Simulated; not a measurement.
# What moves the field gradients of BaGaBO3F2?

Cell of run 1: an entry of the Crystallography Open Database (COD), taken as it stands.

```
CELL_PARAMETERS angstrom
4.90700 0.00000 0.00000
-2.45350 4.24959 0.00000
0.00000 0.00000 9.62000
ATOMIC_POSITIONS crystal
Ba 0.00000 0.00000 0.00000
Ba 0.00000 0.00000 0.50000
Ga 0.33333 0.66667 0.25000
Ga 0.66667 0.33333 0.75000
B 0.66667 0.33333 0.25000
B 0.33333 0.66667 0.75000
O 0.37750 0.31140 0.25000
O 0.06610 0.37750 0.75000
O 0.68860 0.06610 0.25000
O 0.62250 0.68860 0.75000
O 0.93390 0.62250 0.25000
O 0.31140 0.93390 0.75000
F 0.33333 0.66667 0.04570
F 0.66667 0.33333 0.54570
F 0.66667 0.33333 0.95430
F 0.33333 0.66667 0.45430
```

Atom numbers follow the list; atoms alike are taken as one site, whose name carries the number of the first.

Relaxed positions (PBE, cell held):

```
CELL_PARAMETERS angstrom
4.90700 0.00000 0.00000
-2.45350 4.24959 0.00000
0.00000 0.00000 9.62000
ATOMIC_POSITIONS crystal
Ba 0.00000 0.00000 0.00000
Ba 0.00000 0.00000 0.50000
Ga 0.33333 0.66667 0.25000
Ga 0.66667 0.33333 0.75000
B 0.66667 0.33333 0.25000
B 0.33333 0.66667 0.75000
O 0.37283 0.30607 0.25000
O 0.06676 0.37283 0.75000
O 0.69393 0.06676 0.25000
O 0.62717 0.69393 0.75000
O 0.93324 0.62717 0.25000
O 0.30607 0.93324 0.75000
F 0.33333 0.66667 0.04417
F 0.66667 0.33333 0.54417
F 0.66667 0.33333 0.95583
F 0.33333 0.66667 0.45583
```

All runs are DFT with the program (plane waves and PAW, scalar-relativistic unless spin–orbit coupling is named, Γ-centred meshes, Fermi–Dirac smearing where given) in this cell.

Run 1: PBE, gradients read without the response of the cores, atoms as given; 420 eV, 5×5×2 k-points, smearing 0.02 eV.
Run 2: PBE, gradients read without the response of the cores, atoms relaxed; 420 eV, 5×5×2 k-points, smearing 0.02 eV.
Run 3: r2SCAN, gradients read without the response of the cores, at the relaxed atoms; 500 eV, 5×5×2 k-points, smearing 0.02 eV.

(1) What does each run give, and what moves the gradients most?

Answers

(1) 

```csv
run,Ba V_zz (η),Ga V_zz (η),O V_zz (η),F V_zz (η)
1,-0.61 (0.00),5.32 (0.00),7.38 (0.04),6.38 (0.00)
2,-1.16 (0.00),5.29 (0.00),7.42 (0.10),6.55 (0.00)
3,-1.41 (0.00),5.64 (0.00),7.50 (0.09),6.50 (0.00)
```

V_zz in 10²¹ V/m²; 4 of the 5 sets of like atoms are followed. Against run 1, the gradient tensors on these sites move by at most 0.55 in run 2 (Ba), 0.80 in run 3 (Ba). Taken one at a time, the positions of the atoms (as given or relaxed) move the tensors on these sites by up to 0.55 (largest principal value of the change, on Ba), the functional (r2SCAN with its higher cutoff) by 0.34 (Ga).

Without spin–orbit coupling (the program notes it for Ba) the gradients can shift by some per cent, and by up to a factor of two, as the program warns. In runs 1, 3 the atoms aren't at the calculated equilibrium (largest force 0.50, 0.35 eV/Å).

Cost: 3 timed runs behind this (inputs of 16 atoms) needed 10 to 28 s of wall time each, on one thread of Intel Xeon Platinum 8375C (Ice Lake). Launch command: `dft run input.yaml --threads 1 --pin off --max-ram 3072MiB --backend cpu --events-out ev --progress --plain --runs-dir out`. The hosts were shared, and the program was a development build.
